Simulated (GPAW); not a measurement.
Crystal: ZnS.

```xyz
2
Lattice="0.0000 2.7020 2.7020 2.7020 0.0000 2.7020 2.7020 2.7020 0.0000" Properties=species:S:1:pos:R:3 pbc="T T T"
Zn    4.0530    4.0530    4.0530
S     0.0000    0.0000    0.0000
```

| Property | Result |
| --- | --- |
| Program | GPAW 26.7.0 |
| Task | relaxation of cell and atoms |
| Functional | PBEsol |
| Dispersion | D3(BJ) |
| Potentials or basis | PAW data sets generated in the run's folder for this functional |
| Cutoff | 600 eV |
| Basis | pw |
| k mesh | 9 × 9 × 9 |
| Occupations | fermi-dirac, width 0.05 eV |
| Spin | no spin polarisation |

At the start: pressure -4.1 GPa; volume 19.73 Å³/atom.

Q: Where does the relaxation end?

A: Over 4 steps the energy falls by 13.5 meV/atom and the volume is 18.69 Å³/atom (-5.2 %); space group F-43m (No. 216, to 0.05 Å).

Step by step:
```tsv
step	energy change (eV)	largest force (eV/Å)	pressure (GPa)	volume (Å³)
1	0.0000	0.0000	-4.06	39.45
2	-0.0096	0.0000	-3.34	39.03
3	-0.0268	0.0000	0.26	37.26
4	-0.0269	0.0000	-0.01	37.38
```

Final structure:
```cif
data_structure
_symmetry_space_group_name_H-M 'P 1'
_symmetry_Int_Tables_number 1
_cell_length_a 3.7531
_cell_length_b 3.7531
_cell_length_c 3.7531
_cell_angle_alpha 60.000
_cell_angle_beta 60.000
_cell_angle_gamma 60.000
_cell_volume 37.38
loop_
_atom_site_label
_atom_site_type_symbol
_atom_site_fract_x
_atom_site_fract_y
_atom_site_fract_z
_atom_site_occupancy
Zn1 Zn 0.75000 0.75000 0.75000 1
S1 S 0.00000 0.00000 0.00000 1
```

Caveat: the real-space grid changes only in steps as the cell moves.

Cost: the PBEsol+D3(BJ) cell relaxation behind this (2 atoms in its input) took 58 s of wall time on one thread of Arm Neoverse V2. The host was shared, so the time is rough.
